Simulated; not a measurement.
# RbSbF6 (R-3), zone-centre modes

Theory: DFT PBE, scalar-relativistic, plane waves, PAW. Cutoff 420 eV, Γ-centred 6×6×6 k-points, Gaussian smearing of 0.05 eV. No spin polarisation.

Reference structure (relaxed at this level; it needn't be the usual structure):

```
Rb Sb F
1.0
     3.97941    2.29751    2.68581
    -3.97941    2.29751    2.68581
     0.00000   -4.59503    2.68581
Rb Sb F
1 1 6
Cartesian
  0.0000 0.0000 4.0287
  0.0000 0.0000 0.0000
  -0.2183 -3.0583 3.8204
  -2.5394 1.7182 3.8204
  -2.7577 -1.3401 4.2371
  2.5394 -1.7182 4.2371
  0.2183 3.0583 4.2371
  2.7577 1.3401 3.8204
```

Harmonic modes by finite displacements of 0.02 Å, without the LO–TO term.

Question: At this geometry, is the structure stable against these modes?

Answer: Yes: no mode is imaginary beyond 10 cm⁻¹, and only the three translations lie near zero.

Question: List the wavenumbers in cm⁻¹.

Answer: 0, 0, 0, 28, 52, 52, 56, 56, 58, 170, 171, 171, 248, 248, 254, 262, 262, 267, 525, 525, 586, 594, 594, 595.

Cost: 1 run of about 8.4 core-minutes, on AMD EPYC 7R43 (Zen 3) (shared hosts).